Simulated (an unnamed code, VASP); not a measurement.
# One calculation of MgF2, two programs

```
Mg F
1.0
     5.01612    0.00000    0.00000
     0.00000    5.01612    0.00000
     0.00000    0.00000    5.01612
Mg F
4 8
Direct
  0.00000 0.50000 0.50000
  0.50000 0.50000 0.00000
  0.50000 0.00000 0.50000
  0.00000 0.00000 0.00000
  0.33983 0.16017 0.83983
  0.16017 0.83983 0.33983
  0.83983 0.33983 0.16017
  0.66017 0.66017 0.66017
  0.33983 0.33983 0.33983
  0.16017 0.66017 0.83983
  0.83983 0.16017 0.66017
  0.66017 0.83983 0.16017
```

Alike in both runs: functional PBE; k mesh 6 × 6 × 6; occupations gaussian, width 0.02 eV; no spin polarisation.

The unnamed code relaxed the structure, and its values are those at the end. VASP's run is a single point on that final structure, the one shown.

```csv
,VASP,unnamed code
version,VASP 6.6.1,unnamed code
potentials or method,"VASP PAW PBE potentials, release 64 (Mg, F)","scalar-relativistic, plane waves, PAW"
plane-wave cutoff (eV),520,420
valence electrons in the cell,64,96
```

|  | VASP | unnamed code | unnamed code less VASP |
| --- | --- | --- | --- |
| gap on the k mesh at the Fermi level (eV) | 6.67 | 6.72 | +0.045 |
| least direct gap on the mesh (eV) | 6.67 | 6.72 | +0.045 |
| pressure (GPa) | -0.9 | 0.0 | +0.96 |

The two sets of potentials don't hold the same shells in valence.

A k mesh can miss the band edges. As with any semilocal functional, this PBE gap is likely too small.

How long it took:

|  | unnamed code | VASP |
| --- | --- | --- |
| wall time | 3.6 s | not given |
| run on | 8 threads | 1 core |
| processor | Intel Xeon 6975P-C (Granite Rapids) | AMD EPYC 7R13 (Zen 3) |
| launch command | `dft run input.yaml --threads 8 --pin off --max-ram 22528MiB --backend cpu --events-out ev --progress --plain --runs-dir out` | `mpirun -np 1 vasp_std > vasp.out` |

Each run was timed once on a shared host, so it is rough. The unnamed code's time covers its whole relaxation, of 4 steps. The unnamed code was a development build.
